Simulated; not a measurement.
The cell is COD entry 1509387, as deposited and not checked against the literature; nothing was relaxed.

AgI: DFT, PBE, all-electron LAPW, scalar-relativistic.

```yaml
crystal:
  lattice:
    - [4.58, 0.0, 0.0]
    - [0.0, 4.58, 0.0]
    - [0.0, 0.0, 6.0]
  atoms:
    - { symbol: Ag, position: [0.0, 0.0, 0.0] }
    - { symbol: Ag, position: [0.5, 0.5, 0.0] }
    - { symbol: I, position: [0.5, 0.0, 0.3] }
    - { symbol: I, position: [0.0, 0.5, 0.7] }
kpoints:
  mp_grid: { grid: [6, 6, 5] }
  band_path:
    path:
      - [0.0, 0.0, 0.0]
      - [0.0, 0.5, 0.0]
      - [0.5, 0.5, 0.0]
      - [0.0, 0.0, 0.0]
      - [0.0, 0.0, 0.5]
      - [0.0, 0.5, 0.5]
      - [0.5, 0.5, 0.5]
      - [0.0, 0.0, 0.5]
      - [0.0, 0.5, 0.0]
    npoints: 8
scf:
  occupations: { method: fermi_dirac, width: 0.02 }
hamiltonian:
  xc: pbe
  pseudopotentials: { kind: all_electron, lapw: { basis_error: 0.001 } }
output:
  forces: true
  stress: true
  eigenvalues: true
  fatbands: true
  populations: true
  dos: { projected: true, de: 0.2, e_range: [-14, 8] }
```

Output:

```
Ag: projections on atomic orbitals take those of the free atom 1s2 2s2 2p6 3s2 3p6 3d10 4s2 4p6 4d10 5s1, of charge +0.00 (hamiltonian.pseudopotentials.projection_atoms)
I: projections on atomic orbitals take those of the free atom 1s2 2s2 2p6 3s2 3p6 3d10 4s2 4p6 4d10 5s2 5p5, of charge +0.00 (hamiltonian.pseudopotentials.projection_atoms)
LAPW: plane waves up to 7.726 Å⁻¹, error target 1.0e-3 eV per atom; small_component_spin mean_spin; Ag in spheres of 1.479 Å, 19 of its electrons in bands, Dirac shells []; I in spheres of 1.433 Å, 25 of its electrons in bands, Dirac shells []
Engine: dft
Pseudopotentials: kind: all_electron
Pseudopotential: Ag, LAPW, valence charge 19, Koelling and Harmon's equation, gaussian nucleus
Pseudopotential: I, LAPW, valence charge 25, Koelling and Harmon's equation, gaussian nucleus
Functional definition: PBE
  parameter kappa = 0.804
  parameter beta = 0.06672455060314922
  exchange = pbe_x(kappa = kappa, mu = beta*pi^2/3)
  correlation = pbe_c(beta = beta)
Crystal: 4 atoms, lattice volume = 125.858 Å³
Basis set: ecut = 227.4362114337968 eV, 1007 PW (Γ), exchange–correlation at level 2
Bands: 53, of which v1, the nominal top of the filled ones, is band 44 counted from 1 (43 counted from 0)
Symmetry: 16 space group operations
Space group: P4/nmm (ITA 129), of the structure as read, at distance tolerance 5.0e-5 Å
k-points: 30 of 180
Non-local potential: Ag, projectors of the file, none
Non-local potential: I, projectors of the file, none
Initial density: superposition of atomic densities (chi_scale 0.1, normalization cell, long waves kept (reshape's long-wave potential 0.10 eV rms))
Initial wavefunctions: plane waves of lowest kinetic energy (no species holds an atomic orbital)
Functional: x = pbe(κ = 0.804, μ = 0.2195149727645171), c = pbe(β = 0.06672455060314922)
iter 1 solved again at ethr=3.57e-4 eV; its pass at ethr=1.00e-1 eV (dr2=3.14e-1 eV) is discarded
SCF iter   1: F=—  HF=-676597.502673 eV  |F-HF|=—  |Δ(HF+E_count)|=         —  Δρ=1.10e-2  dr2=3.16e-1  ethr=3.57e-4  ⟨swp⟩=3.0  Hψ=10370  notcnv=0
preconditioner: auto → Resta (q_TF=auto, 2.570 Å⁻¹)  ε∞=5.1  [insulator: Δε(μ)=1.194 eV  Ē_g=9.768 eV  σ=0.020 eV  W_gap=1.00  n_scr=36 (ndim 8)  ℏωp=19.9 eV  f_vac=0.184  D(μ)=0.00/eV (n_scr^D=0)  ε∞_Penn≈5.1]
SCF iter   2: F=—  HF=-676597.329869 eV  |F-HF|=—  |Δ(HF+E_count)|=   1.73e-1  Δρ=4.57e-3  dr2=5.15e-2  ethr=3.57e-4  ⟨swp⟩=3.0  Hψ=5128  notcnv=0
SCF iter   3: F=—  HF=-676597.293267 eV  |F-HF|=—  |Δ(HF+E_count)|=   3.66e-2  Δρ=4.10e-3  dr2=3.81e-2  ethr=5.85e-5  ⟨swp⟩=2.1  Hψ=4891  notcnv=0
SCF iter   4: F=—  HF=-676597.289392 eV  |F-HF|=—  |Δ(HF+E_count)|=         —  Δρ=1.37e-3  dr2=4.91e-3  ethr=4.33e-5  ⟨swp⟩=2.0  Hψ=4888  notcnv=0
the basis was enlarged: its passes take 69.0 KiB over the memory plan, 1 of 1 planned eigensolver slots
iter 5 solved again at ethr=2.30e-7 eV; its pass at ethr=5.58e-6 eV (dr2=2.02e-4 eV) is discarded
SCF iter   5: F=—  HF=-676597.289830 eV  |F-HF|=—  |Δ(HF+E_count)|=   4.37e-4  Δρ=2.71e-4  dr2=2.02e-4  ethr=2.30e-7  ⟨swp⟩=2.0  Hψ=7964  notcnv=0
SCF iter   6: F=—  HF=-676597.289998 eV  |F-HF|=—  |Δ(HF+E_count)|=   1.68e-4  Δρ=1.29e-4  dr2=4.10e-5  ethr=2.30e-7  ⟨swp⟩=3.0  Hψ=4761  notcnv=0
SCF iter   7: F=—  HF=-676597.290044 eV  |F-HF|=—  |Δ(HF+E_count)|=   4.67e-5  Δρ=4.06e-5  dr2=4.68e-6  ethr=4.66e-8  ⟨swp⟩=3.0  Hψ=4842  notcnv=0
SCF iter   8: F=—  HF=-676597.290054 eV  |F-HF|=—  |Δ(HF+E_count)|=   1.01e-5  Δρ=1.72e-5  dr2=1.08e-6  ethr=5.32e-9  ⟨swp⟩=3.0  Hψ=4991  notcnv=0
SCF iter   9: F=-676597.290055 eV  HF=-676597.290055 eV  |F-HF|=8.08e-8  |Δ(HF+E_count)|=   1.08e-6  Δρ=4.84e-6  dr2=6.26e-8  ethr=1.23e-9  ⟨swp⟩=3.0  Hψ=4937  notcnv=0
SCF 1 converged in 9 iterations: F = -676597.290055 eV  dr2 = 6.26e-8
NSCF: frozen V_eff on 65 k-points
SCF converged after 9 iterations
Free energy (F): -676597.290055 eV
Harris-Foulkes:  -676597.290055 eV  (|F-HF|=8.08e-8)
Internal energy: -676597.290055 eV  (E = F + TS)
E sigma→0 (E₀):  -676597.290055 eV
Fermi energy:    9.882739 eV
--- Per-component energies (eV) ---
  E_band       = -3397.088449
  E_kinetic    = 712383.730214
  E_xc         = -18014.724123
  E_electrostatic = -1370966.296147  (all electrons and nuclei)
  E_smearing   = -0.000000  (= −TS)
  E_closure    = 0.000000  (closes the sum)
  E_atoms      = -676587.926139  (free atoms, spherical and without spin; not in F)
  Σ components = -676597.290055   (vs F -676597.290055, Δ=0.00e0)
  Basis errors (estimates in eV, not in F): energy 4.3e-4 per atom: plane waves 3.9e-4 (2.2e-4 summed), levels above the bands 1.9e-173, relativity 7.1e-8, radial functions 3.6e-5, core shells 2.5e-7; eigenvalues (radial functions only) 1.2e-6; not estimated: angular momenta, meshes, grids; target (lapw.basis_error) 1.0e-3; muffin-tin radii Ag 1.479 Å, I 1.433 Å
--- Forces (eV/Å), atoms counted from 1 ---
  atom   1  Ag     0.00000000     0.00000000     0.00000000
  atom   2  Ag     0.00000000     0.00000000     0.00000000
  atom   3  I      0.00000000     0.00000000    -0.17533130
  atom   4  I      0.00000000     0.00000000     0.17533130
  max |Σ_I F_I| component: 6.51e-19 eV/Å
--- Stress (GPa, compression-positive) ---
        0.497128       0.000000       0.000000
        0.000000       0.497128       0.000000
        0.000000       0.000000       0.942853
  P = ⅓ Tr σ = 0.6457 GPa (6.457 kbar)
--- Band table (eV; the first three rows and the last of 30) ---
  k-point 0: bands = ["-165.6821", "-165.6821", "-112.6935", "-112.6935", "-112.6624", "-112.6624", "-112.6624", "-112.6624", "-81.4029", "-81.4010", "-44.9293", "-44.9293", "-44.9097", "-44.9097", "-44.9037", "-44.9003", "-35.4788", "-35.4785", "-35.4720", "-35.4720", "-35.4714", "-35.4714", "-35.4460", "-35.4456", "-35.4445", "-35.4439", "-3.5111", "-2.8818", "4.5211", "5.0840", "5.1282", "5.1282", "5.3254", "5.7869", "5.7869", "6.3377", "6.5584", "6.5867", "6.9765", "7.3509", "7.3509", "8.4781", "9.2225", "9.2225", "10.5288", "12.6189", "13.3458", "14.5126", "14.5126", "15.5050", "18.1859", "18.5241", "19.0190"]
  k-point 1: bands = ["-165.6821", "-165.6821", "-112.6935", "-112.6935", "-112.6624", "-112.6624", "-112.6624", "-112.6624", "-81.4029", "-81.4010", "-44.9293", "-44.9293", "-44.9097", "-44.9097", "-44.9037", "-44.9003", "-35.4788", "-35.4785", "-35.4721", "-35.4721", "-35.4713", "-35.4713", "-35.4460", "-35.4456", "-35.4445", "-35.4439", "-3.4620", "-2.9373", "4.5464", "5.0249", "5.0678", "5.0678", "5.3256", "5.8399", "5.8399", "6.3459", "6.5584", "6.5883", "6.9765", "7.4867", "7.4867", "8.2997", "9.0299", "9.0299", "11.0842", "12.7277", "13.4433", "14.6930", "14.6930", "14.8883", "17.5143", "18.8726", "18.8726"]
  k-point 2: bands = ["-165.6821", "-165.6821", "-112.6935", "-112.6935", "-112.6624", "-112.6624", "-112.6624", "-112.6624", "-81.4029", "-81.4010", "-44.9293", "-44.9293", "-44.9097", "-44.9097", "-44.9037", "-44.9003", "-35.4788", "-35.4785", "-35.4721", "-35.4721", "-35.4713", "-35.4713", "-35.4459", "-35.4457", "-35.4445", "-35.4439", "-3.3464", "-3.0632", "4.6234", "4.8947", "4.9883", "4.9883", "5.3260", "5.9042", "5.9042", "6.3594", "6.5584", "6.5719", "6.9765", "7.8232", "7.8232", "8.1322", "8.6103", "8.6103", "12.1830", "13.0154", "13.4100", "14.0717", "15.0464", "15.0464", "16.2345", "17.9173", "17.9173"]
  k-point 29: bands = ["-165.6821", "-165.6821", "-112.6935", "-112.6935", "-112.6624", "-112.6624", "-112.6624", "-112.6624", "-81.4020", "-81.4020", "-44.9311", "-44.9311", "-44.9081", "-44.9081", "-44.9020", "-44.9020", "-35.4786", "-35.4786", "-35.4721", "-35.4721", "-35.4714", "-35.4714", "-35.4456", "-35.4456", "-35.4442", "-35.4442", "-3.0011", "-3.0011", "4.9070", "4.9070", "5.5229", "5.5229", "5.6121", "5.6121", "5.8722", "5.8722", "6.3715", "6.3715", "6.7751", "6.7751", "6.9768", "6.9768", "7.6053", "7.6053", "13.6224", "13.6224", "14.0597", "14.0597", "16.8623", "16.8623", "16.9558", "16.9558", "19.1934"]
--- Löwdin populations: 4 sites ---
  site symbol       q [e]
     0     Ag     46.5566
     1     Ag     46.5566
     2      I     53.3109
     3      I     53.3109
  spilling = 0.001325 (of n_electrons = 200.000000)
```

populations.tsv:

```
# site	symbol	l	j	q
# orbitals = lowdin
# n_electrons = 200.000000
# spilling = 0.001325
# projection_atom_Ag: 1s2 2s2 2p6 3s2 3p6 3d10 4s2 4p6 4d10 5s1
# projection_atom_I: 1s2 2s2 2p6 3s2 3p6 3d10 4s2 4p6 4d10 5s2 5p5
0	Ag	0_1S	-	2.000000
0	Ag	0_2S	-	1.999984
0	Ag	0_3S	-	1.999744
0	Ag	0_4S	-	1.995584
0	Ag	0_5S	-	0.614930
0	Ag	1_2P	-	6.000000
0	Ag	1_3P	-	5.999997
0	Ag	1_4P	-	5.999619
0	Ag	2_3D	-	10.000000
0	Ag	2_4D	-	9.946710
1	Ag	0_1S	-	2.000000
1	Ag	0_2S	-	1.999984
1	Ag	0_3S	-	1.999744
1	Ag	0_4S	-	1.995584
1	Ag	0_5S	-	0.614930
1	Ag	1_2P	-	6.000000
1	Ag	1_3P	-	5.999997
1	Ag	1_4P	-	5.999619
1	Ag	2_3D	-	10.000000
1	Ag	2_4D	-	9.946710
2	I	0_1S	-	2.000000
2	I	0_2S	-	1.999990
2	I	0_3S	-	1.999856
2	I	0_4S	-	1.998181
2	I	0_5S	-	1.938694
2	I	1_2P	-	6.000000
2	I	1_3P	-	5.999994
2	I	1_4P	-	5.999427
2	I	1_5P	-	5.375090
2	I	2_3D	-	10.000000
2	I	2_4D	-	9.999689
3	I	0_1S	-	2.000000
3	I	0_2S	-	1.999990
3	I	0_3S	-	1.999856
3	I	0_4S	-	1.998181
3	I	0_5S	-	1.938694
3	I	1_2P	-	6.000000
3	I	1_3P	-	5.999994
3	I	1_4P	-	5.999427
3	I	1_5P	-	5.375090
3	I	2_3D	-	10.000000
3	I	2_4D	-	9.999689
```

The run behind this (4 atoms in its input) took 56 s of wall time on one thread (processor not recorded). The program was a development build.
